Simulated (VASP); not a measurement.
Here is a VASP 6.6.1 calculation.

The input INCAR:

```
SYSTEM = LiPb
  ALGO = Fast
  EDIFF = 1E-7
  ENCUT = 520
  GGA = PE
  ISIF = 2
  ISMEAR = 0
  LASPH = .True.
  LCHARG = .False.
  LREAL = .False.
  LWAVE = .False.
  NBANDS = 16
  NELM = 80
  PREC = Accurate
  SIGMA = 0.1
```

File KPOINTS:

```
k-points
0
Gamma
  16 16 16
  0 0 0
```

File POSCAR:

```
LiPb
1.0
    3.5728255361      0.0000000000      0.0000000000
    0.0000000000      3.5728255361      0.0000000000
    0.0000000000      0.0000000000      3.5728255361
Li Pb
1 1
Direct
    0.0000000000      0.0000000000      0.0000000000
    0.5000000000      0.5000000000      0.5000000000
```

Potentials or basis: VASP PAW PBE potentials, release 64 (Li_sv, Pb_d).

Command:

```bash
$ cat potpaw_PBE.64/Li_sv/POTCAR potpaw_PBE.64/Pb_d/POTCAR > POTCAR
$ mpirun -np 1 vasp_std > vasp.out
```

Q: What does it give for the band gap on the k mesh?

A: None (metal or under the smearing width).

 The run has no spin-orbit coupling, so splittings on Pb are missing.

Timing: the PBE single point behind this (2 atoms in its input) took 1.7 min of wall time on one MPI rank of Intel Xeon Platinum 8559C (Emerald Rapids). The host was shared with other jobs.
